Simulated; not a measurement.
NbIr₃: how the energy converges with the cutoff

NbIr₃, Pm-3m, a = 3.890 Å. The structure is a COD entry; whether it is the stable form wasn't checked. The program: PBEsol, PAW, cutoff varied, Γ-centred 12×12×12 mesh on 4 atoms, Gaussian smearing 0.10 eV; no spin polarisation. Single points at one geometry, the cutoff alone changed; ΔE is the energy at zero smearing over the run at 500 eV. The runs up to 350 eV lie under the cutoff recommended for these PAW datasets.

| cutoff (eV) | ΔE (meV/atom) |
| --- | --- |
| 250 | 1277.23 |
| 300 | ? |
| 350 | 9.40 |
| 420 | 1.62 |

Question: Assume ΔE falls exponentially with the cutoff, fit y = ln ΔE against x, the cutoff in eV, to the other rows, and predict the missing value.

Answer: y = 7.152, 2.241, 0.482. Means x = 340.0, y = 3.2917; Σ(Δx)² = 14600, ΣΔxΔy = -582.7; the slope is their ratio. y = 16.86 − 0.03991 x, a factor of ten per 58 eV. At 300 eV this gives ΔE = 132.56 meV/atom. The run gave 137.22, a ratio of 0.97. Between neighbouring rows the decay runs from a factor of ten per 43 eV to one per 92 eV, so one exponential is only a rough guide. The fast fall gives way to a slow tail, so a fit to low cutoffs promises convergence too early.

Cost: 5 of the runs behind this (PBEsol single point; inputs of 4 atoms) took 2.4 to 5.1 s of wall time each (median 2.9 s), on 2 threads (processor not recorded). The program was a development build.
